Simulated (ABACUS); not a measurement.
Runs of ABACUS 3.10.1 on InP. It takes space group P6_3mc (No. 186, hexagonal). Conventional cell: a = 4.168 Å, b = 4.168 Å, c = 6.840 Å, α = 90.00°, β = 90.00°, γ = 120.00°. In (site symmetry 3m) has 4 P at 2.55 to 2.56 Å as nearest neighbours. Around P (site symmetry 3m) lie 4 In at 2.55 to 2.56 Å. Measurements of this composition are mostly on another form, of space group No. 216.

```tsv
task	level	cell	k mesh	symmetry key	max steps of the relaxation	force threshold	optimiser	stress threshold	mesh quality	gap on the mesh (eV)	pressure (GPa)	relaxed volume (Å³/atom)	largest force (eV/Å)
single point	rSCAN	as given	4 × 4 × 3	1	-	-	-	-	coarse	0.67	-1.1	-	0.02
relaxation of cell and atoms	rSCAN	relaxed	4 × 4 × 3	1	60	0.01 eV/Å	cg	0.2 kbar	coarse	(b)	0.0	25.31	-
single point	r2SCAN	as given	4 × 4 × 3	1	-	-	-	-	coarse	0.69	-1.1	-	0.02
relaxation of cell and atoms	r2SCAN	relaxed	4 × 4 × 3	1	60	0.005 eV/Å	cg	1 kbar	coarse	0.79	0.0	(a)	-
```

Alike in all rows: potentials or basis SG15 ONCV 1.2 PBE, plane waves; no spin polarisation; cutoff (eV) 1116; smearing fermi-dirac 0.05 eV.

Task: Fill in the values left out.

Result: (a) 25.29; (b) 0.77.

Caveats: all runs use coarse meshes; the potentials were made for another functional, which shifts forces and pressure; spin-orbit coupling is left out, which moves the levels of the heavy elements.

A k mesh can miss the band edges, and the runs leave out spin-orbit coupling on In.

Runs at the PBE level aren't shown here.

Wall time of the runs with 4 atoms in the input: r2SCAN band structure, 13 s; r2SCAN cell relaxation, 26 s; rSCAN band structure, 28 s; rSCAN cell relaxation, 63 s. They ran on 4 MPI ranks of AMD EPYC 9R45 (Zen 5) or Intel Xeon Platinum 8488C (Sapphire Rapids). The times give a sense of scale, and aren't a controlled comparison. The hosts were shared, so the times are rough.
